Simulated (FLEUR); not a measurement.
# ZrMoC2 (R-3m) in FLEUR: further runs

Runs on ZrMoC2. Level: PBEsol+U. Tasks: single point.

All numbers are computed with FLEUR MaX-R8.1 (later development tree); they aren't measurements. Logs are shortened: lines on timing, memory, paths and dates and some standing lists are left out, and cuts for length are marked.

## 1. Starting point

It takes space group R-3m (No. 166, trigonal). The conventional cell has a = 3.201 Å, b = 3.201 Å, c = 15.757 Å, α = 90.00°, β = 90.00°, γ = 120.00°. Around Mo (site symmetry -3m) lie 6 C at 2.22 Å. Zr (site symmetry -3m) is surrounded by 6 C at 2.32 Å. C (site symmetry 3m) is surrounded by 3 Mo at 2.22 Å and 3 Zr at 2.32 Å.

The cell comes from a database or a generator and needn't be the stable form of this composition.

## 2. Single point, PBEsol+U

Input file inp.xml:

```xml
<?xml version="1.0" encoding="UTF-8" standalone="no"?>
<fleurInput fleurInputVersion="0.39">
   <comment>
      ZrMoC2                                                                                              
   </comment>
   <calculationSetup>
      <cutoffs Kmax="4.77" Gmax="14.8" GmaxXC="14.8" numbands="0"/>
      <scfLoop itmax="100" minDistance="0.0002" maxIterBroyd="50" imix="Anderson" alpha="0.05" precondParam="0.0" spinf="2.0" sdNocoIR="T"/>
      <coreElectrons ctail="T" frcor="F" kcrel="0" coretail_lmax="0"/>
      <xcFunctional name="PBEs" relativisticCorrections="F"/>
      <magnetism jspins="1"/>
      <soc l_soc="F" theta="0.0" phi="0.0" spav="F"/>
      <expertModes spex="0" secvar="F"/>
      <geometryOptimization l_f="F" forcealpha="1.0" forcemix="BFGS" epsdisp="0.00001" epsforce="0.00001"/>
      <ldaU l_linMix="F" mixParam="0.05" spinf="1.0"/>
   </calculationSetup>
   <cell>
      <bzIntegration valenceElectrons="34.0" mode="hist" fermiSmearingEnergy="0.00183747">
         <kPointListSelection listName="default-1"/>
         <!-- k-points included here -->
         <xi:include xmlns:xi="http://www.w3.org/2001/XInclude" href="kpts.xml"> </xi:include>
      </bzIntegration>
      <!-- symmetry operations included here -->
      <xi:include xmlns:xi="http://www.w3.org/2001/XInclude" href="sym.xml"> </xi:include>
      <bulkLattice scale="1.0">
         <bravaisMatrix>
            <row-1>    3.0249243812798823     1.7464409057040853     9.9255071069021295</row-1>
            <row-2>   -3.0249243812798823     1.7464409057040853     9.9255071069021295</row-2>
            <row-3>    0.0000000000000000    -3.4928818115971429     9.9255071069021295</row-3>
         </bravaisMatrix>
      </bulkLattice>
   </cell>
   <atomSpecies>
      <species name="Molybdenum (Mo)" element="Mo" atomicNumber="42">
[... 31 lines left out ...]
      </species>
      <species name="Carbon (C)" element="C" atomicNumber="6">
         <mtSphere radius="1.51" gridPoints="507" logIncrement="0.02"/>
         <atomicCutoffs lmax="8" lnonsphr="8"/>
         <electronConfig flipSpins="F">
            <coreConfig>(1s1/2)</coreConfig>
            <valenceConfig>(2s1/2) (2p1/2) (2p3/2)</valenceConfig>
            <stateOccupation state="(2p1/2)" spinUp="0.333333" spinDown="0.333333"/>
            <stateOccupation state="(2p3/2)" spinUp="0.666667" spinDown="0.666667"/>
         </electronConfig>
         <energyParameters s="2" p="2" d="3" f="4"/>
         <lo type="SCLO" l="0" n="2" eDeriv="2"/>
         <lo type="SCLO" l="1" n="2" eDeriv="2"/>
         <lo type="SCLO" l="2" n="3" eDeriv="2"/>
      </species>
   </atomSpecies>
   <atomGroups>
      <atomGroup species="Molybdenum (Mo)">
         <relPos label="                   1">.0000000000 .0000000000 .0000000000</relPos>
         <force calculate="T" relaxXYZ="TTT"/>
      </atomGroup>
      <atomGroup species="Zirconium (Zr)">
         <relPos label="                   2">1.000/2.000 1.000/2.000 1.000/2.000</relPos>
         <force calculate="T" relaxXYZ="TTT"/>
      </atomGroup>
      <atomGroup species="Carbon (C)">
         <relPos label="                   3">-.2556410000 -.2556410000 -.2556410000</relPos>
         <relPos label="                   4">.2556410000 .2556410000 .2556410000</relPos>
         <force calculate="T" relaxXYZ="TTT"/>
      </atomGroup>
   </atomGroups>
   <output dos="F" band="F" slice="F">
      <checks vchk="F" cdinf="F"/>
      <bandDOS minEnergy="-.5*Htr" maxEnergy="0.5*Htr" sigma="0.015" storeEVData="T"/>
      <vacuumDOS vacdos="F" integ="F" star="F" nstars="0" locx1="0.0" locy1="0.0" locx2="0.0" locy2="0.0" nstm="0" tworkf="0.0"/>
      <unfoldingBand unfoldBand="F" supercellX="1" supercellY="1" supercellZ="1"/>
      <plotting iplot="0" polar="F">
         <plot TwoD="T" vec1="  1.0  0.0  0.0" vec2="  0.0  1.0  0.0" vec3="  0.0  0.0  1.0" zero="  0.0  0.0  0.0" file="plot"/>
      </plotting>
      <chargeDensitySlicing numkpt="0" minEigenval="0.0" maxEigenval="0.0" nnne="0" pallst="F"/>
      <specialOutput eonly="F"/>
      <moessbauerParams electricFieldGradient="T" isomerShift="T" coreHyperfine="T" valenceHyperfine="T"/>
      <magneticCircularDichroism mcd="F" energyLo="-10.0" energyUp="0.0"/>
   </output>
  <!-- We include the file relax.xml here to enable relaxations (see documentation) -->
  <xi:include xmlns:xi="http://www.w3.org/2001/XInclude" href="relax.xml"> <xi:fallback/> </xi:include>
</fleurInput>
```

Input file crystal.txt:

```
ZrMoC2
&input cartesian=F /
1.6007210473  0.9241767275  5.2523521677
-1.6007210473  0.9241767275  5.2523521677
0.0000000000  -1.8483534551  5.2523521677
1.8897261246
1.0 1.0 1.0

4
42 0.0000000000  0.0000000000  0.0000000000
40 0.5000000000  0.5000000000  0.5000000000
6 0.7443590000  0.7443590000  0.7443590000
6 0.2556410000  0.2556410000  0.2556410000

&kpt div1=8 div2=8 div3=8 gamma=T /
```

Potentials or basis: all-electron, FLAPW.

Started as:

```bash
$ inpgen -f crystal.txt -profile fastHighL
$ # inp.xml edited to the form shown
$ fleur_MPI
```

Standard output:

```text
Welcome to FLEUR        (www.flapw.de)
      MaX-Release 8.1          (www.max-centre.eu)

 ========== k-point set info ==========
 Selected k-point list: default-1
 k-point list type: mesh
 8 x 8 x 8
 Number of k points: 65

 ------------Calculation Setup---------------------------
 Number of MPI-tasks      :            1
 Number of PE/node        :            1
 Number of OMP-threads    :            1
 Most efficient MPI parallelization for:
           1           5          13          65
 Additional eigenvalue parallelization possible
 Number of basis functions:          732
 Approximate size of matrices (H+S) per k-point:         0.008 GB
 --------------------------------------------------------
 no density matrix found ... skipping LDA+U
Nuclear radius smaller than smallest radial mesh point for atom type 3 -- skipping its core isomer shift
Nuclear radius smaller than smallest radial mesh point for atom type 3 -- skipping its isomer shift
 Reset of history
 Iteration:     1   Distance:      31.88486589 me/bohr^3
Nuclear radius smaller than smallest radial mesh point for atom type 3 -- skipping its core isomer shift
Nuclear radius smaller than smallest radial mesh point for atom type 3 -- skipping its isomer shift
 Iteration:     2   Distance:      30.21089874 me/bohr^3
Nuclear radius smaller than smallest radial mesh point for atom type 3 -- skipping its core isomer shift
Nuclear radius smaller than smallest radial mesh point for atom type 3 -- skipping its isomer shift
 Iteration:     3   Distance:      24.37125900 me/bohr^3
Nuclear radius smaller than smallest radial mesh point for atom type 3 -- skipping its core isomer shift
Nuclear radius smaller than smallest radial mesh point for atom type 3 -- skipping its isomer shift
 Iteration:     4   Distance:      15.71846085 me/bohr^3
Nuclear radius smaller than smallest radial mesh point for atom type 3 -- skipping its core isomer shift
Nuclear radius smaller than smallest radial mesh point for atom type 3 -- skipping its isomer shift
 Iteration:     5   Distance:      18.72627969 me/bohr^3
Nuclear radius smaller than smallest radial mesh point for atom type 3 -- skipping its core isomer shift
Nuclear radius smaller than smallest radial mesh point for atom type 3 -- skipping its isomer shift
 Iteration:     6   Distance:       6.04424726 me/bohr^3
Nuclear radius smaller than smallest radial mesh point for atom type 3 -- skipping its core isomer shift
Nuclear radius smaller than smallest radial mesh point for atom type 3 -- skipping its isomer shift
 Iteration:     7   Distance:       6.93673995 me/bohr^3
Nuclear radius smaller than smallest radial mesh point for atom type 3 -- skipping its core isomer shift
Nuclear radius smaller than smallest radial mesh point for atom type 3 -- skipping its isomer shift
 Iteration:     8   Distance:       4.12597259 me/bohr^3
Nuclear radius smaller than smallest radial mesh point for atom type 3 -- skipping its core isomer shift
Nuclear radius smaller than smallest radial mesh point for atom type 3 -- skipping its isomer shift
 Iteration:     9   Distance:       3.29424324 me/bohr^3
Nuclear radius smaller than smallest radial mesh point for atom type 3 -- skipping its core isomer shift
Nuclear radius smaller than smallest radial mesh point for atom type 3 -- skipping its isomer shift
 Iteration:    10   Distance:       0.80457317 me/bohr^3
Nuclear radius smaller than smallest radial mesh point for atom type 3 -- skipping its core isomer shift
Nuclear radius smaller than smallest radial mesh point for atom type 3 -- skipping its isomer shift
 Iteration:    11   Distance:       0.34934168 me/bohr^3
Nuclear radius smaller than smallest radial mesh point for atom type 3 -- skipping its core isomer shift
Nuclear radius smaller than smallest radial mesh point for atom type 3 -- skipping its isomer shift
 Iteration:    12   Distance:       0.35098492 me/bohr^3
Nuclear radius smaller than smallest radial mesh point for atom type 3 -- skipping its core isomer shift
Nuclear radius smaller than smallest radial mesh point for atom type 3 -- skipping its isomer shift
 Iteration:    13   Distance:       0.27931162 me/bohr^3
Nuclear radius smaller than smallest radial mesh point for atom type 3 -- skipping its core isomer shift
Nuclear radius smaller than smallest radial mesh point for atom type 3 -- skipping its isomer shift
 Iteration:    14   Distance:       0.05938223 me/bohr^3
Nuclear radius smaller than smallest radial mesh point for atom type 3 -- skipping its core isomer shift
Nuclear radius smaller than smallest radial mesh point for atom type 3 -- skipping its isomer shift
 Iteration:    15   Distance:       0.05388584 me/bohr^3
Nuclear radius smaller than smallest radial mesh point for atom type 3 -- skipping its core isomer shift
Nuclear radius smaller than smallest radial mesh point for atom type 3 -- skipping its isomer shift
 Iteration:    16   Distance:       0.06142211 me/bohr^3
Nuclear radius smaller than smallest radial mesh point for atom type 3 -- skipping its core isomer shift
Nuclear radius smaller than smallest radial mesh point for atom type 3 -- skipping its isomer shift
 Iteration:    17   Distance:       0.02707173 me/bohr^3
Nuclear radius smaller than smallest radial mesh point for atom type 3 -- skipping its core isomer shift
Nuclear radius smaller than smallest radial mesh point for atom type 3 -- skipping its isomer shift
 Iteration:    18   Distance:       0.02407307 me/bohr^3
Nuclear radius smaller than smallest radial mesh point for atom type 3 -- skipping its core isomer shift
Nuclear radius smaller than smallest radial mesh point for atom type 3 -- skipping its isomer shift
 Iteration:    19   Distance:       0.00125631 me/bohr^3
Nuclear radius smaller than smallest radial mesh point for atom type 3 -- skipping its core isomer shift
Nuclear radius smaller than smallest radial mesh point for atom type 3 -- skipping its isomer shift
 Iteration:    20   Distance:       0.00167264 me/bohr^3
Nuclear radius smaller than smallest radial mesh point for atom type 3 -- skipping its core isomer shift
Nuclear radius smaller than smallest radial mesh point for atom type 3 -- skipping its isomer shift
 Iteration:    21   Distance:       0.00053431 me/bohr^3
Nuclear radius smaller than smallest radial mesh point for atom type 3 -- skipping its core isomer shift
Nuclear radius smaller than smallest radial mesh point for atom type 3 -- skipping its isomer shift
 Iteration:    22   Distance:       0.00056608 me/bohr^3
Nuclear radius smaller than smallest radial mesh point for atom type 3 -- skipping its core isomer shift
Nuclear radius smaller than smallest radial mesh point for atom type 3 -- skipping its isomer shift
 Iteration:    23   Distance:       0.00006454 me/bohr^3

 ********************************************************************
 Run finished successfully
 Stop message:
   all done
 ********************************************************************
```

Run time: 5.4 min. Hardware: 1 thread of Arm Neoverse V2, shared host; peak memory 0.12 GiB.

Results:

- Free energy: -210082.6026 eV
- Band gap on the k mesh: none (metal or under the smearing width)
- Valence electrons inside the program's atomic spheres: Mo 11.57; Zr 9.96; C 2.41 (radii Mo 2.33, Zr 2.51, C 1.51 bohr)

Eigenvalues of the final occupation matrices:
```tsv
site	spin	trace	eigenvalues
atom type 1	1	3.14	0.56 0.56 0.61 0.70 0.70
```

Core levels (eV from the Fermi level):
| atom | levels |
| --- | --- |
| 1 Mo | 1s1/2 -19799.5, 2s1/2 -2795.2, 2p1/2 -2571.8, 2p3/2 -2465.3, 3s1/2 -474.6, 3p1/2 -389.6, 3p3/2 -372.0, 3d3/2 -221.7, 3d5/2 -218.4 |
| 2 Zr | 1s1/2 -17799.5, 2s1/2 -2460.9, 2p1/2 -2252.6, 2p3/2 -2166.9, 3s1/2 -398.1, 3p1/2 -320.6, 3p3/2 -306.9, 3d3/2 -170.2, 3d5/2 -167.7 |
| 3 C | 1s1/2 -264.4 |
| 4 C | 1s1/2 -264.4 |

Caveat: U without spin polarisation on a metal has little footing; the U is typed as a test and isn't derived for this compound.

## 3. Single point, PBEsol+U

Changes to inp.xml since step 2:

```diff
@@ -44,3 +44,3 @@
          <energyParameters s="5" p="5" d="4" f="4"/>
-         <ldaU l="2" U="5" J="0.0" l_amf="F"/>
+         <ldaU l="2" U="6" J="0.0" l_amf="F"/>
          <lo type="SCLO" l="0" n="4" eDeriv="0"/>
```

crystal.txt is that of step 2.

Potentials or basis: all-electron, FLAPW.

Started as:

```bash
$ inpgen -f crystal.txt -profile fastHighL
$ # inp.xml edited to the form shown
$ fleur_MPI
```

Wall time 5.3 min (1 thread of Arm Neoverse V2, shared host); peak memory 0.12 GiB.

It converged, with:

```
Free energy                                           : -210081.5342 eV
Band gap on the k mesh                                : none (metal or under the smearing width)
Valence electrons inside the program's atomic spheres : Mo 11.55; Zr 9.96; C 2.41 (radii Mo 2.33, Zr 2.51, C 1.51 bohr)
```

Levels at points of the mesh, in eV from the Fermi level:
| k point | band 13 | band 14 | band 15 | band 16 | band 17 | band 18 | band 19 | band 20 | band 21 | band 22 |
| --- | --- | --- | --- | --- | --- | --- | --- | --- | --- | --- |
| (0.00, 0.00, 0.00) | -4.92 | -1.34 | -1.34 | -1.02 | -0.13 | -0.13 | -0.12 | 0.67 | 0.67 | 2.84 |
| (0.00, 0.00, 0.50) | -4.24 | -4.04 | -4.02 | -3.08 | -0.56 | 0.32 | 1.16 | 1.94 | 4.63 | 4.98 |
| (0.00, 0.50, 0.50) | -4.84 | -3.79 | -3.69 | -1.32 | -1.22 | 1.08 | 1.64 | 2.32 | 2.75 | 4.76 |
| (0.50, 0.50, 0.50) | -4.30 | -3.96 | -2.67 | -2.67 | -0.80 | -0.80 | 0.98 | 1.52 | 1.73 | 1.73 |

Eigenvalues of the final occupation matrices:
| site | spin | trace | eigenvalues |
| --- | --- | --- | --- |
| atom type 1 | 1 | 3.11 | 0.55 0.55 0.60 0.70 0.70 |

Core levels (eV from the Fermi level):
```tsv
atom	levels
1 Mo	1s1/2 -19799.7, 2s1/2 -2795.4, 2p1/2 -2572.0, 2p3/2 -2465.6, 3s1/2 -474.8, 3p1/2 -389.8, 3p3/2 -372.3, 3d3/2 -221.9, 3d5/2 -218.6
2 Zr	1s1/2 -17799.6, 2s1/2 -2460.9, 2p1/2 -2252.6, 2p3/2 -2166.9, 3s1/2 -398.1, 3p1/2 -320.6, 3p3/2 -306.9, 3d3/2 -170.2, 3d5/2 -167.7
3 C	1s1/2 -264.4
4 C	1s1/2 -264.4
```

Caveat: U without spin polarisation on a metal has little footing; the U is typed as a test and isn't derived for this compound.
